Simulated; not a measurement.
The system is CrTe2.

```
Te Cr
1.0
     3.86326    0.00000    0.00000
    -1.93163    3.34568    0.00000
     0.00000    0.00000    6.19955
Te Cr
2 1
Direct
  0.66667 0.33333 0.74788
  0.33333 0.66667 0.25212
  0.00000 0.00000 0.50000
```

The cell is a database's computed one.

```yaml
Program: an electronic-structure code
Task: relaxation of cell and atoms
Functional: revPBE
Dispersion: D4
Potentials_or_basis: built-in PAW
Cutoff: "420 eV (not typed: the program's choice for these potentials)"
k_mesh: 8 × 8 × 5
Occupations: fermi-dirac, width 0.05 eV
Spin: collinear spin, ferromagnetic start
Starting_moments: "[0.0, 0.0, 3.0] μB"
```

At the start: volume 26.71 Å³/atom.

Problem. How do energy, volume and symmetry change on relaxing?

Solution. It ends after 6 steps and the volume is 23.82 Å³/atom (-10.8 %); space group P-3m1 (No. 164, to 0.05 Å); moment 2.41 μB per cell.

Step by step:
```csv
step,energy change (eV),largest force (eV/Å),volume (Å³)
1,0.0000,0.0532,80.13
2,-0.0908,0.4433,69.37
3,-0.1198,0.0129,72.32
4,-0.1215,0.0080,71.97
5,-0.1223,0.0001,71.47
6,-0.1204,0.0003,71.47
```

Final structure:
```yaml
crystal:
  lattice:
    - [3.74652, 0.00000, 0.00000]
    - [-1.87326, 3.24458, 0.00000]
    - [0.00000, 0.00000, 5.87917]
  atoms:
    - { symbol: Te, position: [0.66667, 0.33333, 0.76451] }
    - { symbol: Te, position: [0.33333, 0.66667, 0.23549] }
    - { symbol: Cr, position: [0.00000, 0.00000, 0.50000] }
```

Caveat: the plane-wave basis is chosen anew once the cell has moved, so the energies of steps on either side of that aren't comparable; a cell with one magnetic atom can't hold antiferromagnetic order, which such compounds often take; the PAW data sets come from PBE, with cores solved anew for the run's functional, which leaves a small shift of forces and pressure.

The revPBE+D4 cell relaxation behind this (3 atoms in its input) took 16 s of wall time on 2 threads of AMD EPYC 9R45 (Zen 5), with a peak memory of 0.56 GiB. The command was `dft run input.yaml --threads 2 --pin off --max-ram 5632MiB --backend cpu --events-out ev --progress --plain --runs-dir out`. The host was shared, and the program was a development build.
